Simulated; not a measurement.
LiPt: what relativity and spin–orbit coupling change

```yaml
crystal:
  lattice:
    - [2.72800, 0.00000, 0.00000]
    - [-1.36400, 2.36252, 0.00000]
    - [0.00000, 0.00000, 4.22600]
  atoms:
    - { symbol: Li, position: [0.00000, 0.00000, 0.50000] }
    - { symbol: Pt, position: [0.66667, 0.33333, 0.00000] }
```

Atom numbers follow the list: Li1, Pt2.

The cell is COD entry 1523302, as deposited and not checked against the literature; nothing was relaxed.

Spin polarisation is left out, and whether a magnetic state lies lower isn't shown here.

One fixed cell is solved with PBE by PAW (frozen-core files) under different relativistic treatments. Pressure is positive in compression.

Sampling and basis: a Γ-centred 17×17×10 k mesh, Fermi–Dirac smearing of 0.03 eV, cutoff 420 eV, no spin polarisation.

Order the settings by the pressure that they give at this fixed cell, lowest first.
A. scalar-relativistic
B. with spin–orbit coupling

B (2.72 GPa), A (3.41 GPa).

| setting | P (GPa) | lowest level at Γ above −25 eV, from the valence-band top or, without a gap, the Fermi level (eV) |
| --- | --- | --- |
| scalar-relativistic | 3.41 | -8.43 |
| with spin–orbit coupling | 2.72 | -8.48 |

Cost: of two timed runs behind this (inputs of 2 atoms), the shorter took 39 s of wall time and the longer 54 s, on one thread of Arm Neoverse N1 or Arm Neoverse V2. Launch command: `dft run input.yaml --threads 1 --pin off --max-ram 2048MiB --backend cpu --events-out ev --progress --plain --runs-dir out`. The hosts were shared with other jobs. The program was a development build.
